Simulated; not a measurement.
Crystal: BaAs2Ru2.

```
Ba Ru As
1.0
    -2.08560    2.08560    6.21246
     2.08560   -2.08560    6.21246
     2.08560    2.08560   -6.21246
Ba Ru As
1 2 2
Cartesian
  0.0000 0.0000 0.0000
  2.0856 0.0000 3.1062
  0.0000 2.0856 3.1062
  0.0000 0.0000 4.3317
  0.0000 0.0000 8.0932
```

The cell is a database's computed one.

| Property | Result |
| --- | --- |
| Program | unnamed code |
| Task | relaxation of cell and atoms |
| Functional | RPBE |
| Dispersion | D4 |
| Potentials or basis | built-in PAW |
| Cutoff | 420 eV (not typed: the program's choice for these potentials) |
| k mesh | 9 × 9 × 9 |
| Occupations | fermi-dirac, width 0.05 eV |
| Spin | no spin polarisation |

At the start: volume 21.62 Å³/atom.

Question: Where does the relaxation end?

Answer: It ends after 6 steps and the volume is 20.96 Å³/atom (-3.0 %); space group I4/mmm (No. 139, to 0.05 Å).

Step by step:
| step | energy change (eV) | largest force (eV/Å) | volume (Å³) |
| --- | --- | --- | --- |
| 1 | 0.0000 | 0.4003 | 108.09 |
| 2 | -0.0232 | 0.2369 | 103.20 |
| 3 | -0.0349 | 0.0209 | 105.05 |
| 4 | -0.0352 | 0.0079 | 104.91 |
| 5 | -0.0353 | 0.0004 | 104.81 |
| 6 | -0.0346 | 0.0003 | 104.81 |

Final structure:
```yaml
crystal:
  lattice:
    - [-2.07902, 2.07902, 6.06240]
    - [2.07902, -2.07902, 6.06240]
    - [2.07902, 2.07902, -6.06240]
  atoms:
    - { symbol: Ba, position: [0.00000, 0.00000, 0.00000] }
    - { symbol: Ru, position: [0.25000, 0.75000, 0.50000] }
    - { symbol: Ru, position: [0.75000, 0.25000, 0.50000] }
    - { symbol: As, position: [0.35293, 0.35293, 0.00000] }
    - { symbol: As, position: [0.64707, 0.64707, 0.00000] }
```

Caveat: the plane-wave basis is chosen anew once the cell has moved, so the energies of steps on either side of that aren't comparable; the PAW data sets come from PBE, with cores solved anew for the run's functional, which leaves a small shift of forces and pressure.

Timing: the RPBE+D4 cell relaxation behind this (5 atoms in its input) took 30 s on 2 threads of Intel Xeon 6975P-C (Granite Rapids), with a peak memory of 0.68 GiB. Launch command: `dft run input.yaml --threads 2 --pin off --max-ram 5632MiB --backend cpu --events-out ev --progress --plain --runs-dir out`. The host was shared with other jobs. The program was a development build.
